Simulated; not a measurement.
Crystal: TiSi.

```
CELL_PARAMETERS angstrom
3.79895 0.00000 0.00000
0.00000 1.80670 2.13948
0.00000 -1.80670 2.13948
ATOMIC_POSITIONS crystal
Ti 0.00000 0.04484 0.04484
Si 0.50000 0.55666 0.55666
```

The cell comes from a database or a generator and needn't be the stable form of this composition.

```yaml
Program: an electronic-structure code
Task: relaxation of cell and atoms
Functional: B3LYP
Potentials_or_basis: built-in PAW
Cutoff: "420 eV (not typed: the program's choice for these potentials)"
k_mesh: 4 × 5 × 5
Occupations: fermi-dirac, width 0.05 eV
Spin: no spin polarisation
```

At the start: volume 14.68 Å³/atom.

Task: Where does the relaxation end?

Result: It ends after 10 steps and the volume is 15.12 Å³/atom (+3.0 %); space group Cmmm (No. 65, to 0.05 Å).

Step by step:
| step | energy change (eV) | largest force (eV/Å) | volume (Å³) |
| --- | --- | --- | --- |
| 1 | 0.0000 | 0.0712 | 29.37 |
| 2 | -0.0449 | 0.0786 | 30.50 |
| 3 | -0.0485 | 0.0627 | 30.32 |
| 4 | -0.0499 | 0.0442 | 30.21 |
| 5 | -0.0509 | 0.0052 | 30.20 |
| 6 | -0.0509 | 0.0001 | 30.25 |
| 7 | -0.0509 | 0.0000 | 30.23 |
| 8 | -0.0514 | 0.0000 | 30.23 |
| 9 | -0.0514 | 0.0000 | 30.24 |
| 10 | -0.0514 | 0.0000 | 30.24 |

Final structure:
```cif
data_structure
_symmetry_space_group_name_H-M 'P 1'
_symmetry_Int_Tables_number 1
_cell_length_a 3.7297
_cell_length_b 2.8818
_cell_length_c 2.8818
_cell_angle_alpha 77.519
_cell_angle_beta 90.000
_cell_angle_gamma 90.000
_cell_volume 30.24
loop_
_atom_site_label
_atom_site_type_symbol
_atom_site_fract_x
_atom_site_fract_y
_atom_site_fract_z
_atom_site_occupancy
Ti1 Ti 0.00000 0.05075 0.05075 1
Si1 Si 0.50000 0.55075 0.55075 1
```

Caveat: the k mesh is coarse (spacing up to 0.46 Å⁻¹), so the values aren't converged, least of all with exact exchange; the plane-wave basis is chosen anew once the cell has moved, so the energies of steps on either side of that aren't comparable; the PAW data sets come from PBE, with cores solved anew for the run's functional, which leaves a small shift of forces and pressure.

A run of the B3LYP cell relaxation behind this (2 atoms in its input) took 91 s of wall time on 2 threads of Arm Neoverse V2, with a peak memory of 0.76 GiB. Launch command: `dft run input.yaml --threads 2 --pin off --max-ram 5632MiB --backend cpu --events-out ev --progress --plain --runs-dir out`. The host was shared, so the time is rough. The program was a development build.
